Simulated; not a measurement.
## YN: do energies and stresses tell the same story?

All numbers below come from DFT PBE, scalar-relativistic, plane waves, PAW.

Settings: cutoff 420 eV, Γ-centred mesh 9×9×6 on the computed 4-atom cell, Gaussian smearing of 0.02 eV; no spin polarisation.

Relaxed cell: P6_3/mmc, a = 4.028 Å, b = 4.028 Å, c = 4.916 Å, α = 90.00°, β = 90.00°, γ = 120.00°, 4 atoms in the primitive cell. This form isn't the usual stable structure of the compound.

Energies at zero smearing and pressures from the stress tensor, at volumes with shape and atoms relaxed:
```csv
V (Å³/atom),E − E(first) (meV/atom),P (GPa)
15.194,0.00,21.41
15.712,-58.20,14.75
16.230,-96.46,9.05
16.748,-117.60,4.16
17.266,-124.11,-0.03
17.784,-118.05,-3.62
18.302,-101.24,-6.71
18.992,-64.69,-10.15
```

Task: Check P = −dE/dV between neighbouring volumes, and get the bulk modulus from the pressures alone.

Result: With 1 eV/Å³ = 160.2 GPa:
```tsv
middle V (Å³/atom)	−ΔE/ΔV (GPa)	mean P (GPa)
15.453	18.002	18.083
15.971	11.834	11.901
16.489	6.541	6.607
17.007	2.013	2.069
17.525	-1.874	-1.825
18.043	-5.201	-5.167
18.647	-8.479	-8.429
```

The two differ by 0.08 GPa at most. The mean of two end pressures misses the average over a step by about ΔV² P″/12, up to 0.09 GPa here; with that taken off 0.01 GPa remains. Around V = 17.266 Å³/atom, the two neighbours give B = −V ΔP/ΔV = 17.266 × 7.79 / 1.036 = 129.8 GPa, against B0 = 129.2 GPa from the Birch–Murnaghan fit of the energies.

Wall time of the runs with 4 atoms in the input, where recorded: PBE fixed-volume relaxation (7 runs), 8.3 to 12 s each; PBE cell relaxation, 17 s; PBE single point, 35 s. They ran on one thread of Arm Neoverse V2. Launch command: `dft run input.yaml --threads 1 --pin off --max-ram 2560MiB --backend cpu --events-out ev --progress --plain --runs-dir out`. This isn't a like-for-like benchmark. The hosts were shared, so the times are rough. The program was a development build.
